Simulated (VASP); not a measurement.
The system is CsCaF3.

```
Cs Ca F
1.0
     4.52053    0.00000    0.00000
     0.00000    4.52053    0.00000
     0.00000    0.00000    4.52053
Cs Ca F
1 1 3
Cartesian
  0.0000 0.0000 0.0000
  2.2603 2.2603 2.2603
  2.2603 2.2603 0.0000
  2.2603 0.0000 2.2603
  0.0000 2.2603 2.2603
```

The cell comes from a database or a generator and needn't be the stable form of this composition.

* Program: VASP 6.6.1
* Task: single point
* Functional: PBE
* Potentials or basis: VASP PAW PBE potentials, release 64 (Cs_sv, Ca_sv, F)
* Cutoff: 520 eV
* k mesh: 6 × 6 × 6
* Occupations: fermi-dirac, width 0.05 eV
* Spin: no spin polarisation

On this cell: pressure 2.2 GPa; largest force zero by symmetry; band gap on the k mesh 7.15 eV, indirect (least direct gap 7.18 eV).

The same run follows on a disturbed copy (atoms moved at random, drawn with an rms of 0.05 Å):

```
Cs Ca F
1.0
     4.52053    0.00000    0.00000
     0.00000    4.52053    0.00000
     0.00000    0.00000    4.52053
Cs Ca F
1 1 3
Direct
  0.99913 0.00893 0.99543
  0.48994 0.49081 0.50838
  0.49813 0.49782 0.99808
  0.50170 0.00470 0.49511
  0.00296 0.49128 0.50617
```

What changes?

The energy moves by +7.7 meV/atom; pressure 2.4 GPa; largest force 0.705 eV/Å; band gap on the k mesh 7.16 eV, indirect (least direct gap 7.19 eV).

Forces on the atoms (eV/Å):
```
Cs  -0.041 -0.127  0.081
Ca   0.411  0.452 -0.351
F    0.000  0.028  0.270
F   -0.017 -0.412  0.027
F   -0.353  0.059 -0.028
```

Stress tensor (GPa, compression positive):
```
 2.47 -0.01  0.02
-0.01  2.44  0.00
 0.02  0.00  2.36
```

Caveats: spin-orbit coupling is left out, which moves the levels of the heavy elements.

A k mesh can miss the band edges.

Time and hardware: of two timed runs behind this (PBE single point; inputs of 5 atoms), the shorter needed 39 s of wall time and the longer 3.2 min, on one MPI rank of Intel Xeon Platinum 8488C (Sapphire Rapids). Launch command: `mpirun -np 1 vasp_std > vasp.out`. The hosts were shared with other jobs, which can slow a run.
